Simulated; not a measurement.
**Hf₂N: moving N off its site**

Hf₂N, P4_2/mnm, a = 5.296 Å, c = 3.227 Å. The structure is a Materials Project entry; whether it is the stable form wasn't checked. The program: PBEsol, PAW, 420 eV, Γ-centred 10×10×14 mesh on 6 atoms, Gaussian smearing 0.15 eV; no spin polarisation.

```xyz
6
Lattice="5.2955 0.0000 0.0000 0.0000 5.2955 0.0000 0.0000 0.0000 3.2274" Properties=species:S:1:pos:R:3 pbc="T T T"
Hf    1.5646    1.5646    0.0000
Hf    3.7309    3.7309    0.0000
Hf    4.2124    1.0831    1.6137
Hf    1.0831    4.2124    1.6137
N     0.0000    0.0000    0.0000
N     2.6478    2.6478    1.6137
```

Atom 5 (N) moves by x along the unit vector (0.000, 0.000, -1.000), with its periodic images; all else is held. y is the free energy of the cell over the start, F the force along the path summed over the moved atoms. Symmetry makes y even in x.

| x (Å) | y (meV) | F (eV/Å) |
| --- | --- | --- |
| -0.200 | 314.9 | 3.14 |
| -0.120 | 113.6 | 1.89 |
| -0.040 | 12.6 | 0.63 |
| 0.000 | 0.0 | 0.00 |
| 0.080 | 50.5 | -1.26 |
| 0.160 | 201.8 | -2.52 |
| 0.180 | ? | ? |

Task: Fit y = c2 x² + c4 x⁴ to the energies of the other rows, give the force constant, and predict energy and force of the missing row.

Result: Least squares on the rows shown. y = 7898.3 x² − 640.73 x⁴. The force constant is 2 c2 = 15.8 eV/Å² (for all images moving together, not for a lone atom). The force −dy/dx at the missing row is -2.83 eV/Å (computed -2.83). At x = 0.180 the fit asked for gives 255.2 meV. The run gave 255.3 meV, so the fit is 0.1 meV too low, a small miss on the scale of the series.

Spin–orbit coupling is left out, which can shift energies with elements as heavy as these.

Run times: 7 of the runs behind this (PBEsol single point; inputs of 6 atoms) needed 22 to 47 s of wall time each (median 46 s), on 1 to 2 threads of AMD EPYC 9R45 (Zen 5) or Intel Xeon Platinum 8488C (Sapphire Rapids). Launch command of the longest: `dft run input.yaml --threads 1 --pin off --max-ram 2560MiB --backend cpu --events-out ev --progress --plain --runs-dir out`. The hosts were shared, so the times are rough. The program was a development build.
